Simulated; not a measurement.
Input and command of a calculation (plane waves; scalar-relativistic PAW potentials unless the input names others):

```yaml
crystal:
  lattice:
    - [3.2467588455, 0.0, 0.0]
    - [-1.6233794227, 2.8117756401, 0.0]
    - [0.0, 0.0, 5.1213799331]
  atoms:
    - { symbol: Ga, position: [0.6666666667, 0.3333333333, 0.4991072756] }
    - { symbol: Ga, position: [0.3333333333, 0.6666666667, 0.9991072756] }
    - { symbol: "N", position: [0.6666666667, 0.3333333333, 0.8758927244] }
    - { symbol: "N", position: [0.3333333333, 0.6666666667, 0.3758927244] }
basis:
  ecutwfc: 500
kpoints:
  mp_grid: { grid: [0, 12, 6] }
hamiltonian:
  xc: r2scan
scf:
  occupations: { method: gaussian, width: 0.02 }
  max_iter: 75
output:
  forces: true
  eigenvalues: true
  stress: true
relax:
  adjacent_minimum: "off"
  f_tol: 0.008
  max_steps: 40
  cell: { stress_tol: 0.015, fix: [a, b, gamma] }
```

```bash
dft run input.yaml --threads 1 --pin off --max-ram 2560MiB --backend cpu --events-out ev --progress --plain --runs-dir out
```

Question: What will the program do with this input?

Answer: The program refuses it, because of a mesh with a zero (kpoints.mp_grid.grid: [12, 12, 6] → [0, 12, 6]). With the sound run's settings it is accepted.

Abridged log:
```
Error: invalid value for `kpoints.mp_grid.grid`: each dimension must be in 1..=255
```